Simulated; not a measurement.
**TiCd under pressure: fit and missing row**

TiCd, P4/nmm, a = 2.857 Å, c = 8.908 Å. The structure is a COD entry; whether it is the stable form wasn't checked. The program: PBEsol, PAW, 420 eV, Γ-centred 14×14×6 mesh on 4 atoms, Gaussian smearing 0.10 eV; no spin polarisation. Cell and atoms are relaxed at each pressure, and no other structure is tried, so the rows at high pressure may lie past a change of phase.

```
V (Å³/atom) P (GPa)
          ?    90.01
     13.834    50.01
     15.300    25.03
     16.471    12.01
     17.501     4.00
     17.998     1.01
     18.183     0.01
     18.385    -1.01
```

Question: Take V0 = 18.183 Å³/atom, count pressures from its P0 = 0.01 GPa, fit the third-order Birch–Murnaghan form to the other rows, and predict the missing volume.

Answer: With the Eulerian strain f = ½[(V0/V)^(2/3) − 1] and y = (P − P0)/[3f(1 + 2f)^(5/2)], the form is the line y = B0 + 1.5 B0 (B0′ − 4) f. Rows (f, y): 0.09995, 105.7; 0.06099, 102.6; 0.03407, 99.6; 0.01291, 96.7; 0.00342, 95.8; -0.00367, 94.4. Means f = 0.03461, y = 99.133; Σ(Δf)² = 0.007875, ΣΔfΔy = 0.8582; the slope is their ratio. y = 95.36 + 109.0 f GPa, so B0 = 95.4 GPa and B0′ = 4 + 2 × (109.0)/(3 × 95.36) = 4.76. P = 90.01 GPa is met at f = 0.14369 (y = 111.02), so V = V0 (1 + 2f)^(−3/2) = 12.448 Å³/atom. The run gave 12.379 Å³/atom, so the fit is 0.069 Å³/atom too high, 1.1 % of the span of the series, against an rms of 0.007 Å³/atom on the fitted rows. The row lies outside the fitted range. The points of y bend away from a line: a fourth-order term fitted to them gives P = 89.71 GPa at this row's volume (the line 92.58, the run 90.01).

The mesh isn't the same in all rows (14×14×6, 16×16×6).

Run times: 8 of the runs behind this (inputs of 4 atoms) needed 81 s to 2.5 min of wall time each (median 1.9 min), on one thread of Arm Neoverse V1. Of these: PBEsol cell relaxation, 2.2 min. Launch command of the longest: `dft run input.yaml --threads 1 --pin off --max-ram 2560MiB --backend cpu --events-out ev --progress --plain --runs-dir out`. The hosts were shared, and the program was a development build.
